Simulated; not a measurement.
Input and command of a calculation (plane waves; scalar-relativistic PAW potentials unless the input names others):

```yaml
crystal:
  lattice:
    - [3.1958423971, 0.0, 0.0]
    - [0.0, 3.1958423971, 0.0]
    - [0.0, 0.0, 4.42383794]
  atoms:
    - { symbol: Al, position: [0.5, 0.5, 0.5] }
    - { symbol: Ga, position: [0.0, 0.0, 0.0] }
    - { symbol: "N", position: [0.5, 0.0, 0.73826481] }
    - { symbol: "N", position: [0.0, 0.5, 0.26173519] }
basis:
  ecutwfc: "29.4 Ry"
kpoints:
  mp_grid: { grid: [4, 4, 3], shift: [0.5, 0.5, 0.5] }
hamiltonian:
  xc: pbesol
scf:
  occupations: { method: gaussian, width: 0.05 }
output:
  forces: true
  eigenvalues: true
  stress: true
```

```bash
dft run input.yaml --threads 1 --pin off --max-ram 2560MiB --backend cpu --events-out ev --progress --plain --runs-dir out
```

Abridged log:
```
Warning: basis.ecutwfc = 400.00737781 eV is below the records' recommended 420 eV, and the density's cutoff is lower with it unless basis.ecutrho_ratio is high enough to keep the records' density cutoff: compare with a run at a higher cutoff
Pseudopotentials: kind: paw
Pseudopotential: Al, paw, valence charge 3, recommended cutoff 420 eV (normal)
Pseudopotential: Ga, paw, valence charge 13, recommended cutoff 420 eV (normal)
Pseudopotential: N, paw, valence charge 5, recommended cutoff 420 eV (normal)
Functional definition: PBEsol
Crystal: 4 atoms, lattice volume = 45.182 Å³
Basis set: ecut = 400.00737781 eV, 839 PW (Γ), exchange–correlation on 48×48×60 points (8 copies of the dense FFT grid, shifted against one another)
Bands: 17, of which v1, the nominal top of the filled ones, is band 13 counted from 1 (12 counted from 0)
Symmetry: 8 space group operations
Space group: P-4m2 (ITA 115), of the structure as read, at distance tolerance 3.6e-5 Å
k-points: 6 of 48 (time reversal used)
Initial density: superposition of atomic densities (neutral atoms: chi_scale 0, normalization atom), corrected by the library's trained network
Initial wavefunctions: pseudopotential atomic-orbital guess
Functional: x = pbesol(κ = 0.804, μ = 0.12345679), c = pbesol(β = 0.046)
SCF iter   1: F=—  HF=-5028.743587 eV  |F-HF|=—  |Δ(HF+E_count)|=         —  Δρ=1.22e-2  dr2=6.89e-2  ethr=1.77e-3  ⟨swp⟩=5.7  Hψ=515  notcnv=0
SCF iter   2: F=—  HF=-5028.724848 eV  |F-HF|=—  |Δ(HF+E_count)|=   1.87e-2  Δρ=1.90e-3  dr2=1.83e-3  ethr=2.65e-4  ⟨swp⟩=2.5  Hψ=202  notcnv=0
SCF iter   3: F=—  HF=-5028.724436 eV  |F-HF|=—  |Δ(HF+E_count)|=   4.11e-4  Δρ=6.77e-4  dr2=8.26e-5  ethr=7.03e-6  ⟨swp⟩=2.0  Hψ=136  notcnv=0
SCF iter   4: F=—  HF=-5028.724449 eV  |F-HF|=—  |Δ(HF+E_count)|=   1.24e-5  Δρ=1.54e-4  dr2=8.50e-6  ethr=3.18e-7  ⟨swp⟩=2.2  Hψ=158  notcnv=0
SCF iter   5: F=—  HF=-5028.724442 eV  |F-HF|=—  |Δ(HF+E_count)|=   6.76e-6  Δρ=2.52e-5  dr2=1.69e-7  ethr=3.27e-8  ⟨swp⟩=2.0  Hψ=179  notcnv=0
SCF iter   6: F=-5028.724442 eV  HF=-5028.724442 eV  |F-HF|=1.58e-10  |Δ(HF+E_count)|=   1.05e-8  Δρ=3.51e-6  dr2=3.91e-9  ethr=3.85e-10  ⟨swp⟩=5.0  Hψ=436  notcnv=0
SCF 1 converged in 6 iterations: F = -5028.724442 eV  dr2 = 3.91e-9
SCF converged after 6 iterations
Free energy (F): -5028.724442 eV
Harris-Foulkes:  -5028.724442 eV  (|F-HF|=1.58e-10)
Internal energy: -5028.724442 eV  (E = F + TS)
E sigma→0 (E₀):  -5028.724442 eV
Fermi energy:    9.860453 eV
--- Forces (eV/Å), atoms counted from 1 ---
  atom   1  Al     0.00000000     0.00000000     0.00000000
  atom   2  Ga     0.00000000     0.00000000     0.00000000
  atom   3  N      0.00000000     0.00000000     0.12693869
  atom   4  N      0.00000000     0.00000000    -0.12693869
--- Stress (GPa, compression-positive) ---
       -7.041957       0.000000       0.000000
        0.000000      -7.041957       0.000000
        0.000000       0.000000      -4.489229
  P = ⅓ Tr σ = -6.1910 GPa (-61.910 kbar)
```

Apart from outputs and empty bands, the input differs from a reference run on usual settings in basis.ecutwfc: 420 → "29.4 Ry"; kpoints.mp_grid.grid: [8, 8, 6] → [4, 4, 3]; kpoints.mp_grid.shift: not typed → [0.5, 0.5, 0.5]. The reference, at the same geometry (not necessarily relaxed), gave pressure -6.17 GPa, largest force 0.113 eV/Å, gap on the mesh 2.55 eV. This run converged in 6 SCF iterations (reference: 6) with an energy at zero smearing 3.55 meV/atom below the reference's, pressure -6.19 GPa, largest force 0.127 eV/Å, gap on the mesh 4.37 eV. Its k mesh and cutoff are looser than usual, and the result moved.

The run took 0.92 s on 1 thread of Arm Neoverse V2, on a shared host, peak memory 0.26 GiB.